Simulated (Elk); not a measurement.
## Turning relativity up and down in LaHg

```
CELL_PARAMETERS angstrom
3.86400 0.00000 0.00000
0.00000 3.86400 0.00000
0.00000 0.00000 3.86400
ATOMIC_POSITIONS crystal
La 0.50000 0.50000 0.50000
Hg 0.00000 0.00000 0.00000
```

The cell is entry 1537926 of the Crystallography Open Database, unrelaxed.

Level of theory: DFT with LDA, with spin–orbit coupling, in Elk 11.2.3 (with local patches); a Γ-centred 8×8×8 k mesh, Fermi–Dirac smearing of 0.054 eV, R·Kmax = 7.5, lmax = 8, sphere radii La 3.00, Hg 3.00 bohr, no spin polarisation. all-electron APW+lo with Dirac cores.

Elk adds spin–orbit coupling in a second variation, which leaves splittings of heavy p states low (gaps of thallium halides came out 0.2 eV above those of Dirac's equation). Elk's basis wasn't converged run by run.

The speed of light is multiplied by the factor in the first column at a fixed cell: 100 is the non-relativistic limit, and factors under 1 make relativity stronger than in nature. Core levels are depths below the Fermi level (valence top where gapped).

| c/c0 | Hg 5s (eV) | Hg 4p splitting (eV) | sphere electrons − Z, Hg |
| --- | --- | --- | --- |
| 0.85 | 130.4 | 163.79 | -0.340 |
| 1 | 115.6 | 104.33 | -0.440 |
| 1.3 | 103.3 | 54.82 | -0.540 |
| 100 | 89.7 | 0.01 | ? |

**Question.** Fill in "sphere electrons − Z, Hg" for the row "100".

**Answer.** -0.669.

**Question.** One more run gave Hg 5s (eV) = 99.5, Hg 4p splitting (eV) = 39.57, sphere electrons − Z, Hg = -0.574. By which factor was the speed of light scaled?

**Answer.** 1.5. The s level of the table deepens steadily as c falls, which places it among the rows.

**Question.** How does the Hg 4p splitting scale with c?

**Answer.** From c/c0 = 0.85 to 1.3 it falls from 163.79 to 54.82 eV, a power of c^-2.58. First-order theory gives c^−2; the excess comes from higher orders in (Z/c)², which pull the p1/2 state in.

Cost: 5 timed runs behind this (inputs of 2 atoms) took 59 to 85 s of wall time each (median 71 s), on one thread of Arm Neoverse V2. Launch command: `OMP_NUM_THREADS=1 elk`. The hosts were shared with other jobs.
